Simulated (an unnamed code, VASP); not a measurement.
Two plane-wave programs on BiS

```xyz
4
Lattice="2.9405 -2.6613 -0.1708 2.9405 2.6613 -0.1708 -2.3682 0.0000 10.3403" Properties=species:S:1:pos:R:3 pbc="T T T"
Bi    0.2068    0.0000    3.6680
Bi    3.3060    0.0000    6.3306
S     3.4076    0.0000    3.7391
S     0.1052    0.0000    6.2595
```

Alike in both runs: task single point; functional PBEsol; k mesh 10 × 10 × 4; occupations gaussian, width 0.1 eV; no spin polarisation.

|  | VASP | unnamed code |
| --- | --- | --- |
| version | VASP 6.6.1 | unnamed code |
| potentials or method | VASP PAW PBE potentials, release 64 (Bi_d, S) | scalar-relativistic, plane waves, PAW |
| plane-wave cutoff (eV) | 520 | 420 |
| valence electrons in the cell | 42 | 42 |

|  | VASP | unnamed code | unnamed code less VASP |
| --- | --- | --- | --- |
| gap on the k mesh at the Fermi level (eV) | none | none | - |
| rms of the force components (eV/Å) | 0.634 | 0.629 | -0.0048 |

Atom by atom the forces differ by 0.005 eV/Å (rms over components). A gap of «none» marks a metal or a gap that the smearing closes.

Caveats: the PAW data sets were made with another functional, which shifts forces and pressure a little (VASP); spin-orbit coupling is left out, which moves the levels of the heavy elements.

How long it took:

|  | VASP | unnamed code |
| --- | --- | --- |
| wall time | not given | 46 s |
| run on | 1 core | 1 thread |
| processor | Intel Xeon Platinum 8124M (Skylake/Cascade Lake) | not recorded |
| launch command | `mpirun -np 1 vasp_std > vasp.out` | `dft run input.yaml --threads 1 --pin off --max-ram 1331MiB --backend cpu --events-out ev --progress --plain --runs-dir out` |

Each run was timed once on a shared host, so it is rough. A run may also have computed things that aren't shown. The unnamed code was a development build.
